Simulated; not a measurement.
**TaSe2 under changes of volume**

One of the cells (23.469 Å³/atom); the others are scaled copies at fixed shape and fractional positions:

```xyz
3
Lattice="3.5098 0.0000 0.0000 -1.7549 3.0396 0.0000 0.0000 0.0000 6.5996" Properties=species:S:1:pos:R:3 pbc="T T T"
Ta    0.0000    0.0000    0.0000
Se    0.0000    2.0264    1.6275
Se    1.7549    1.0132    4.9721
```

The cell is a database's computed one.

| Quantity | Value |
| --- | --- |
| Program | unnamed code |
| Functional | LDA |
| Potentials or basis | built-in PAW |
| Cutoff | 420 eV (not typed: the program's choice for these potentials) |
| k mesh | 9 × 9 × 4 |
| Occupations | fermi-dirac, width 0.05 eV |
| Spin | no spin polarisation |

```csv
volume (Å³/atom),energy over the lowest point (meV/atom),pressure (GPa),largest force (eV/Å)
22.061,0.76,1.5,0.747
22.531,0.00,-0.9,0.406
23.000,?,?,?
23.469,17.86,-5.0,0.202
23.939,35.19,-6.7,0.472
24.408,57.36,-8.3,0.722
24.878,83.86,-9.7,0.953
```

**Question.** What does the run at 23.000 Å³/atom give?

**Answer.** Energy over the lowest point 5.92 meV/atom; pressure -3.1 GPa; largest force 0.090 eV/Å.

Worked out: A Birch-Murnaghan fit of order 3 (a polynomial in V^(-2/3)) to the other rows has its minimum at 22.34 Å³/atom with B0 = V·E''(V) = 114 GPa and B' = 4.2 at fixed shape and positions, which overstates the stiffness. It gives 5.93 meV/atom at 23.000 Å³/atom, against the run's 5.92, and -dE/dV = -3.1 GPa, against -3.1.

Energies are extrapolated to zero smearing.

Caveats: the PAW data sets come from PBE, with cores solved anew for the run's functional, which leaves a small shift of forces and pressure.

Timing: 7 timed runs behind this (LDA single point; inputs of 3 atoms) took 2.4 to 3.6 s of wall time each (median 2.6 s), on one thread of Intel Xeon at 2.3 GHz. Launch command: `dft run input.yaml --threads 1 --pin off --max-ram 3584MiB --backend cpu --events-out ev --progress --plain --runs-dir out`. The hosts were shared with other jobs. The program was a development build.
